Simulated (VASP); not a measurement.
# YHSe under changes of volume

One of the cells (17.009 Å³/atom); the others are scaled copies at fixed shape and fractional positions:

```
Y Se H
1.0
     3.86637    0.00000    0.00000
    -1.93318    3.34837    0.00000
     0.00000    0.00000    3.94148
Y Se H
1 1 1
Direct
  0.00000 0.00000 0.00000
  0.66667 0.33333 0.50000
  0.33333 0.66667 0.00000
```

The cell comes from a database or a generator and needn't be the stable form of this composition.

```yaml
Program: VASP 6.6.1
Functional: PBE
Potentials_or_basis: VASP PAW PBE potentials, release 64 (Y_sv, Se, H)
Cutoff: 520 eV
k_mesh: 8 × 8 × 7
Occupations: fermi-dirac, width 0.05 eV
Spin: no spin polarisation
```

| volume (Å³/atom) | energy over the lowest point (meV/atom) | pressure (GPa) |
| --- | --- | --- |
| 15.675 | ? | ? |
| 16.008 | 6.88 | 3.8 |
| 16.342 | 0.89 | 1.9 |
| 17.009 | 0.00 | -1.4 |
| 17.342 | 4.39 | -2.8 |
| 17.676 | 11.60 | -4.1 |

**Question.** What does the run at 15.675 Å³/atom give?

**Answer.** Energy over the lowest point 17.10 meV/atom; pressure 5.9 GPa.

Worked out: A Birch-Murnaghan fit of order 3 (a polynomial in V^(-2/3)) to the other rows has its minimum at 16.71 Å³/atom with B0 = V·E''(V) = 82 GPa and B' = 4.1 at fixed shape and positions, which overstates the stiffness. It gives 17.07 meV/atom at 15.675 Å³/atom, against the run's 17.10, and -dE/dV = 6.0 GPa, against 5.9.

Energies are extrapolated to zero smearing.

Run times: 6 timed runs behind this (PBE equation of state; inputs of 3 atoms) took 30 to 39 s of wall time each (median 37 s), on one MPI rank of Intel Xeon Platinum 8488C (Sapphire Rapids). Launch command: `mpirun -np 1 vasp_std > vasp.out`. The hosts were shared with other jobs, which can slow a run.
